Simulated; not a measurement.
# YAl2Si2: the cost of one run

Program: an electronic-structure code. Level of theory: DFT, levels as named, plane waves, PAW. These are calculated values, not measurements.

## (1) The starting structure

The structure is trigonal, space group P-3m1 (No. 164). Conventional cell: a = 4.195 Å, b = 4.195 Å, c = 6.581 Å, α = 90.00°, β = 90.00°, γ = 120.00°. Y (site symmetry -3m) has 6 Si at 2.97 Å and 6 Al at 3.37 Å as nearest neighbours. Al (site symmetry 3m) has 4 Si at 2.50 to 2.53 Å as nearest neighbours. Si (site symmetry 3m) is surrounded by 4 Al at 2.50 to 2.53 Å and 3 Y at 2.97 Å.

As a file:

```cif
data_structure
_symmetry_space_group_name_H-M 'P 1'
_symmetry_Int_Tables_number 1
_cell_length_a 4.1950
_cell_length_b 4.1950
_cell_length_c 6.5810
_cell_angle_alpha 90.000
_cell_angle_beta 90.000
_cell_angle_gamma 120.000
_cell_volume 100.30
loop_
_atom_site_label
_atom_site_type_symbol
_atom_site_fract_x
_atom_site_fract_y
_atom_site_fract_z
_atom_site_occupancy
Y1 Y 0.00000 0.00000 0.00000 1
Al1 Al 0.33333 0.66667 0.64440 1
Al2 Al 0.66667 0.33333 0.35560 1
Si1 Si 0.33333 0.66667 0.25990 1
Si2 Si 0.66667 0.33333 0.74010 1
```

## (2) PBE: cell and atoms

Contents of input.yaml:

```yaml
crystal:
  lattice:
    - [4.195, 0.0, 0.0]
    - [-2.0975, 3.63297657, 0.0]
    - [0.0, 0.0, 6.581]
  atoms:
    - { symbol: "Y", position: [0.0, 0.0, 0.0] }
    - { symbol: Al, position: [0.33333333, 0.66666667, 0.6444] }
    - { symbol: Al, position: [0.66666667, 0.33333333, 0.3556] }
    - { symbol: Si, position: [0.33333333, 0.66666667, 0.2599] }
    - { symbol: Si, position: [0.66666667, 0.33333333, 0.7401] }
  symmetry: { tolerance: 0.0003 }
hamiltonian:
  xc: pbe
  pseudopotentials: { kind: paw, paw: { folder: soft_1 } }
basis:
  ecutwfc: 420
magnetization:
  spin_polarized: false
scf:
  occupations: { method: fermi_dirac, width: 0.1 }
kpoints:
  mp_grid: { grid: [9, 9, 5], shift: [0, 0, 0] }
output:
  forces: true
  stress: true
  eigenvalues: true
relax:
  max_steps: 60
  cell: {}
```

Started as:

```sh
> dft run input.yaml --threads 2 --pin off --max-ram 5632MiB --backend cpu --events-out ev --progress --plain --runs-dir out
```

**Question.** How long does this run take on 2 threads of Arm Neoverse V1, shared host, and how much memory does it need?

About 14 s, with a peak of 0.41 GiB.
